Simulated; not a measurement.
A crystal relaxed with r2SCAN has space group P6_3/mmc (No. 194) and a = 4.159 Å, c = 7.341 Å.

| atom | site | x | y | z |
| --- | --- | --- | --- | --- |
| La | 2c | 0.6667 | 0.3333 | 0.7500 |
| Xx | 4f | 0.3333 | 0.6667 | 0.9200 |
| Xx | 2b | 0.0000 | 0.0000 | 0.2500 |

r2SCAN gives an indirect gap of 6.76 eV, from Γ to K–Γ (0.06 of the way from K); the least direct gap is 6.84 eV at Γ. A second conduction valley, at H, lies only 5 meV higher, so their order isn't settled. With HSE06 the valence top lies at Γ and the conduction bottom at H, 9.42 eV higher; the smallest vertical gap, at Γ, is 9.48 eV. Meshes: r2SCAN 12×12×4, HSE06 6×6×2. r2SCAN's ε∞ is 2.8 along all three axes, to this precision.

Question: Which element is Xx?
A. Cl
B. I
C. H
D. F

Answer: D. Xx is F: LaF₃ (P6_3/mmc) from a database structure. La has 11 F at 2.40–2.71 Å; F has 4 La at 2.42–2.71 Å and 1 F at 2.50 Å; F has 3 La at 2.40 Å.

No spin polarisation and no zero-point or thermal motion.

Spin-orbit coupling is left out.

Where an edge lies off the special points, it is a point of the mesh or the k point where a search put PBE's edge or least direct gap, reused for the other functionals, whose own edges may lie a little apart.

The meshes of the hybrids are coarse, so their gaps aren't converged to the digits shown.

Time and hardware: 8 timed runs behind this (inputs of 8 atoms) took 6.1 to 94 s of wall time each (median 20 s), on 2 threads of AMD EPYC 7R13 (Zen 3), plus one NVIDIA H100 GPU for 2 of the runs. Of these: PBE band structure, 8.5 s on 2 threads; HSE06 single point, 35 s on one NVIDIA H100 GPU, with 2 threads. This isn't a like-for-like benchmark. The hosts were shared, and the program was a development build.
